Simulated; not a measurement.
AgSbO3: Field gradients at the nuclei

The cell is a measured structure from the Crystallography Open Database (COD), ions relaxed with PBE at fixed cell.

```xyz
20
Lattice="0.0000 5.1221 5.1221 5.1221 0.0000 5.1221 5.1221 5.1221 0.0000" Properties=species:S:1:pos:R:3 pbc="T T T"
Ag    1.2805    1.2805    1.2805
Ag    1.2805    3.8416    3.8416
Ag    3.8416    3.8416    1.2805
Ag    3.8416    1.2805    3.8416
Sb    6.4026    6.4026    6.4026
Sb    6.4026    3.8416    3.8416
Sb    3.8416    3.8416    6.4026
Sb    3.8416    6.4026    3.8416
O     9.7559    7.6832    7.6832
O     5.1221    7.1948    5.1221
O     5.6105    7.6832    7.6832
O     5.1221    3.0494    5.1221
O     7.6832    9.7559    7.6832
O     5.1221    5.1221    7.1948
O     7.6832    5.6105    7.6832
O     5.1221    5.1221    3.0494
O     3.0494    5.1221    5.1221
O     7.6832    7.6832    9.7559
O     7.1948    5.1221    5.1221
O     7.6832    7.6832    5.6105
```

Atoms are numbered from 1 in the order listed; like atoms form one site, named after its first atom.

Level of theory: DFT, PBE, plane waves and PAW, scalar-relativistic, 420 eV cutoff, Γ-centred 4×4×4 k-points, Fermi–Dirac smearing 0.02 eV.

V_zz is the principal component of the electric field gradient with the largest magnitude, η = (V_xx − V_yy)/V_zz and C_Q = eQV_zz/h. Directions are in the Cartesian axes of the cell vectors above, for the atom listed; none is given where the gradient is under 0.02 or η is above 0.95.

| site | first atom | first shell | V_zz (10²¹ V/m²) | η | direction of V_zz (x, y, z) |
| --- | --- | --- | --- | --- | --- |
| Ag | 1 | 6 O at 2.53 Å | 16.12 | 0.00 | 0.58 0.58 0.58 |
| Sb | 5 | 6 O at 1.98 Å | -0.055 | 0.00 | 0.58 0.58 0.58 |
| O | 9 | 2 Sb at 1.98 Å, angle 133°; also 2 Ag at 2.53 Å | 9.29 | 0.95 | 0.00 -0.71 0.71 |

An axis of threefold or higher order runs through Ag and Sb, so V_zz lies along it and η is zero.

At this cell the PBE pressure is 8 GPa, so with PBE the cell would grow if it were relaxed. Without spin–orbit coupling (the program notes it for Ag and Sb) the gradients can shift by some per cent, and by up to a factor of two, as the program warns. With these PAW files V_zz is typically within 2 to 3 % of all-electron values, but misses above 10 % occur on Sb. With a gap of 0.4 eV on this mesh, small gradients can still move by 0.1 × 10²¹ V/m² or more as the k-mesh gets denser. Where η is near 1 the sign of V_zz means little.

The relaxation (3 steps) took 55 s of wall time (55 s of CPU time) and 0.7 GiB at its peak, on 1 thread of Arm Neoverse V1 (aarch64; 8 cores open to the job, memory cap 3.0 GiB, no GPU), a shared host with a load of 0.6 a core.
